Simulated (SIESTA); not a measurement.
# YSb under changes of volume

One of the cells (29.647 Å³/atom); the others are scaled copies at fixed shape and fractional positions:

```
Sb Y
1.0
     0.00000    3.09500    3.09500
     3.09500    0.00000    3.09500
     3.09500    3.09500    0.00000
Sb Y
1 1
Direct
  0.00000 0.00000 0.00000
  0.50000 0.50000 0.50000
```

- Program: SIESTA 5.4.2
- Functional: LDA
- Potentials or basis: PseudoDojo 0.4 standard (LDA files)
- Basis: DZP (energy shift 0.003 Ry; two zetas on semicore shells)
- Grid cutoff: 800 Ry
- Energy shift: 0.003 Ry
- k mesh: 8 × 8 × 8
- Occupations: fermi-dirac, width 0.05 eV
- Spin: no spin polarisation

```csv
volume (Å³/atom),energy over the lowest point (meV/atom),pressure (GPa)
27.868,0.00,0.0
28.461,2.63,-1.4
29.054,10.29,-2.7
29.647,22.44,-3.8
30.240,38.61,-4.9
30.833,58.39,-5.8
31.426,?,?
```

**Question.** What does the run at 31.426 Å³/atom give?

**Answer.** Energy over the lowest point 81.34 meV/atom; pressure -6.6 GPa.

Worked out: A Birch-Murnaghan fit of order 3 (a polynomial in V^(-2/3)) to the other rows has its minimum at 27.88 Å³/atom with B0 = V·E''(V) = 71 GPa and B' = 4.2. It gives 81.39 meV/atom at 31.426 Å³/atom, against the run's 81.34, and -dE/dV = -6.6 GPa, against -6.6.

Energies are extrapolated to zero smearing.

Caveats: the basis of atomic orbitals isn't converged, which shifts pressures, moduli and gaps.

Timing: 7 timed runs behind this (LDA single point; inputs of 2 atoms) took 50 to 56 s of wall time each (median 53 s), on one thread of Arm Neoverse V2. Launch command of the longest: `siesta < YSb.fdf > YSb.out 2>&1`. The hosts were shared, so the times are rough.
